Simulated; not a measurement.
## Sb: an alloy series on one sublattice

Sb, P6_3/mmc, a = 3.318 Å, c = 5.462 Å. This isn't the element's structure at ambient conditions. The program: PBE+D3(BJ), PAW, 420 eV, Γ-centred 6×9×9 mesh on 6 atoms, Gaussian smearing 0.10 eV; no spin polarisation. Bi replaces Sb on a share x of its sites in ordered cells of 6 atoms, relaxed within their symmetry; both ends keep this structure. The mixing energy is per mixed site over the two ends. Neither end has its usual structure, and against the stable forms the mixing energies would lie higher.

```tsv
x	mixing energy (meV/site)	V (Å³/atom)
0.000	0.0	26.030
0.333	7.6	27.532
0.500	?	?
0.833	4.6	29.487
1.000	0.0	30.125
```

**Question.** Fit the regular-solution form ΔH = Ω x(1 − x), and V = the straight line between the end volumes + b x(1 − x), to the other rows and predict the missing row.

**Answer.** With w = x(1 − x): x = 0.333, w = 0.2221, ΔH/w = 34, excess volume 0.138; x = 0.833, w = 0.1391, ΔH/w = 33, excess volume 0.046. Least squares through zero (Σ w·y / Σ w²) gives Ω = 33.89 meV and b = 0.5403 Å³. At face value a random solution would unmix below Ω/2k_B = 200 K. At x = 0.500, w = 0.2500: ΔH = 8.5 meV/site and V = 28.213 Å³/atom (computed 28.222). The run gave 14.5 meV/site, so the fit is 6.0 meV/site too low, 41 % of the span of the series, against an rms of 0.10 meV/site on the fitted rows. ΔH/w is 58 meV in this row and 33 to 34 in the others: each row is one ordered cell, not a random alloy, and the form has no term for order or for a skew between the two ends.

Mixing energies of a few meV in a metal also hang on the k mesh. Spin–orbit coupling is left out, which can shift energies with elements as heavy as these.

Cost: 5 runs of about 18 core-minutes in all, on Intel Xeon Platinum 8259CL (Skylake/Cascade Lake) (shared hosts).